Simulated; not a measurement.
## CrCuSe2: the effect of functional

The system is CrCuSe2.

```xyz
4
Lattice="1.8740 1.0820 6.5833 -1.8740 1.0820 6.5833 0.0000 -2.1640 6.5833" Properties=species:S:1:pos:R:3 pbc="T T T"
Se    0.0000    0.0000    5.1547
Se    0.0000    0.0000   14.5952
Cu    0.0000    0.0000   16.9059
Cr    0.0000    0.0000    0.0000
```

The cell isn't the ideal one: volume scaled by 1.06.

Alike in all runs:

| Quantity | Value |
| --- | --- |
| Program | unnamed code |
| Task | single point |
| Potentials or basis | built-in PAW |
| k mesh | 9 × 9 × 9 |
| Occupations | fermi-dirac, width 0.05 eV |
| Spin | collinear spin, ferromagnetic start |
| Starting moments | [0.0, 0.0, 0.6, 3.0] μB |

Question: One run gave: gap on the mesh 0.24 eV; pressure -3.7 GPa; largest force 0.89 eV/Å. Which functional did it use?
A. r2SCAN
B. PBEsol
C. LDA

Answer: A.

```tsv
functional	cutoff	gap on the mesh (eV)	pressure (GPa)	largest force (eV/Å)
LDA	420 eV (not typed: the program's choice for these potentials)	0.08	-9.6	0.83
PBEsol	420 eV (not typed: the program's choice for these potentials)	0.09	-6.7	0.82
r2SCAN	500 eV (not typed: the program's choice for these potentials)	0.24	-3.7	0.89
```

Caveats: odd divisions of the mesh miss points on the zone boundary, where band edges often lie, so the gap on the mesh can be too wide; only a ferromagnetic start was run, and an antiferromagnetic order may lie lower in energy; the PAW data sets come from PBE, with cores solved anew for the run's functional, which leaves a small shift of forces and pressure; the magnetic or orbital state may not be the lowest (some runs).

A k mesh can miss the band edges.

Runs at the PBE level aren't shown here.

Wall time of the runs with 4 atoms in the input: LDA single point, 42 s; PBEsol single point, 75 s; r2SCAN single point, 2.9 min. They ran on 2 threads of AMD EPYC 7R43 (Zen 3). Launch command: `dft run input.yaml --threads 2 --pin off --max-ram 5632MiB --backend cpu --events-out ev --progress --plain --runs-dir out`. The times give a sense of scale, and aren't a controlled comparison. The hosts were shared, and the program was a development build.
